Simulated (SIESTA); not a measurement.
TePd:

```
CELL_PARAMETERS angstrom
4.15210 0.00000 0.00000
-2.07605 3.59582 0.00000
0.00000 0.00000 5.67190
ATOMIC_POSITIONS crystal
Te 0.66667 0.33333 0.75000
Te 0.33333 0.66667 0.25000
Pd 0.00000 0.00000 0.50000
Pd 0.00000 0.00000 0.00000
```

| Item | Value |
| --- | --- |
| Program | SIESTA 5.4.2 |
| Task | single point |
| Functional | PBE |
| Potentials or basis | PseudoDojo 0.4 standard (PBE files) |
| Basis | DZP (energy shift 0.003 Ry; two zetas on semicore shells) |
| Grid cutoff | 800 Ry |
| Energy shift | 0.003 Ry |
| k mesh | 7 × 7 × 5 |
| Occupations | fermi-dirac, width 0.05 eV |
| Spin | no spin polarisation |

On this cell: pressure 7.2 GPa; largest force under 0.003 eV/Å; band gap on the k mesh none (metal or under the smearing width).

The same run follows on a disturbed copy (atoms moved at random, drawn with an rms of 0.05 Å):

```
Te Pd
1.0
     4.15210    0.00000    0.00000
    -2.07605    3.59582    0.00000
     0.00000    0.00000    5.67190
Te Pd
2 2
Cartesian
  2.0794 1.2128 4.2479
  0.0072 2.4001 1.3812
  0.0391 0.0422 2.8856
  -0.0661 0.0167 0.0029
```

Problem. What does the disturbed cell give?

Solution. The energy (extrapolated to zero smearing) moves by +8.8 meV/atom; pressure 7.3 GPa; largest force 0.579 eV/Å; band gap on the k mesh none (metal or under the smearing width).

Forces on the atoms (eV/Å):
```
Te  -0.058  0.104  0.064
Te  -0.191  0.121  0.308
Pd  -0.100 -0.165 -0.546
Pd   0.348 -0.061  0.173
```

Stress tensor (GPa, compression positive):
```
 7.50  0.28  0.05
 0.28  7.41 -0.06
 0.05 -0.06  7.04
```

Caveats: the basis of atomic orbitals isn't converged, which shifts pressures, moduli and gaps.

Of two timed runs behind this (PBE single point; inputs of 4 atoms), the shorter took 69 s of wall time and the longer 1.7 min, on one thread of AMD EPYC 9R45 (Zen 5) or Arm Neoverse V1. Launch command: `siesta < TePd.fdf > TePd.out 2>&1`. The hosts were shared with other jobs.
